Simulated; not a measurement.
**Na₆S₂ClO₈F: Electric field gradients**

The cell is an entry of the Crystallography Open Database (COD) whose atoms were relaxed with PBE, the cell held.

Space group Fm-3m (No. 225); a = 10.1500 Å.

```csv
site,Wyckoff,site symmetry,x,y,z
Na,24e,4m.m,0.2484,0.5000,0.5000
S,8c,-43m,0.2500,0.2500,0.2500
Cl,4a,m-3m,0.0000,0.0000,0.0000
O,32f,.3m,0.1649,0.1649,0.1649
F,4b,m-3m,0.5000,0.5000,0.5000
```

One atom of each set is listed; the run and its k-mesh use a cell of 18 atoms with edges of 7.18, 7.18, 7.18 Å.

Method: Kohn–Sham DFT, PBE, plane waves and PAW, scalar-relativistic, 420 eV cutoff, Γ-centred 4×4×4 k-points, Fermi–Dirac smearing 0.02 eV.

V_zz is the principal component of the electric field gradient with the largest magnitude, η = (V_xx − V_yy)/V_zz and C_Q = eQV_zz/h.

23Na: I = 3/2, Q = 104.0 mb; ³³S: I = 3/2, Q = -69.40 mb; ³⁵Cl: I = 3/2, Q = -81.12 mb; ¹⁷O: I = 5/2, Q = -25.58 mb. Nuclear quadrupole moments: year-2017 set (Pyykkö).

**Question.** Give the quadrupolar parameters of the distinct sites.

**Answer.** 

```tsv
site	atoms	first shell	V_zz (10²¹ V/m²)	η	C_Q (MHz)
Na	6	1 Cl at 2.52 Å; also 4 O at 2.51 Å, 1 F at 2.55 Å	-0.55	0.00	-1.37
S	2	4 O at 1.50 Å	0.00	–	0
Cl	1	6 Na at 2.52 Å	0.00	–	0
O	8	1 S at 1.50 Å; also 3 Na at 2.51 Å	12.92	0.00	-7.99
F	1	6 Na at 2.55 Å	0.00	–	–
```

An axis of threefold or higher order runs through Na and O, so V_zz lies along it and η is zero. S, Cl and F sit on a cubic site, where every gradient vanishes.

F has no stable isotope with a ground-state quadrupole moment in the table, so no C_Q is given.

Run time: the run behind this (18 atoms in its input) took 52 s of wall time on one thread of Arm Neoverse V1. Command: `dft run input.yaml --threads 1 --pin off --max-ram 2560MiB --backend cpu --events-out ev --progress --plain --runs-dir out`. The host was shared, and the program was a development build.
